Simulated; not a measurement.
**Ge under changes of volume**

One of the cells (22.833 Å³/atom); the others are scaled copies at fixed shape and fractional positions:

```xyz
4
Lattice="3.9976 0.0000 0.0000 -1.9988 3.4620 0.0000 0.0000 0.0000 6.5994" Properties=species:S:1:pos:R:3 pbc="T T T"
Ge    0.0000    2.3080    6.1843
Ge    1.9988    1.1540    2.8846
Ge    0.0000    2.3080    3.7148
Ge    1.9988    1.1540    0.4151
```

This isn't the form of Ge at room conditions, which is diamond.

| Property | Result |
| --- | --- |
| Program | unnamed code |
| Functional | r2SCAN |
| Potentials or basis | all-electron LAPW, scalar-relativistic |
| Cutoff | 291 eV (chosen from the basis error) |
| Basis error allowed | 0.002 eV/atom |
| k mesh | 8 × 8 × 4 |
| Occupations | fermi-dirac, width 0.05 eV |
| Spin | no spin polarisation |

```csv
volume (Å³/atom),energy over the lowest point (meV/atom),pressure (GPa),largest force (eV/Å)
21.463,?,?,?
21.920,8.77,3.2,0.021
22.377,2.08,1.5,0.013
22.833,0.00,0.0,0.005
23.290,2.00,-1.3,0.000
23.747,7.45,-2.5,0.000
24.203,16.00,-3.5,0.004
```

Problem. What does the run at 21.463 Å³/atom give?

Solution. Energy over the lowest point 20.60 meV/atom; pressure 5.1 GPa; largest force 0.030 eV/Å.

Worked out: A Birch-Murnaghan fit of order 3 (a polynomial in V^(-2/3)) to the other rows has its minimum at 22.83 Å³/atom with B0 = V·E''(V) = 71 GPa and B' = 5.8 at fixed shape and positions, which overstates the stiffness. It gives 20.76 meV/atom at 21.463 Å³/atom, against the run's 20.60, and -dE/dV = 5.2 GPa, against 5.1.

Energies are extrapolated to zero smearing.

Run times: 7 timed runs behind this (r2SCAN single point; inputs of 4 atoms) took 18 to 21 s of wall time each (median 20 s), on 2 threads of Arm Neoverse V2. Launch command: `dft run input.yaml --threads 2 --pin off --max-ram 8192MiB --backend cpu --events-out ev --progress --plain --runs-dir out`. The hosts were shared with other jobs. The program was a development build.
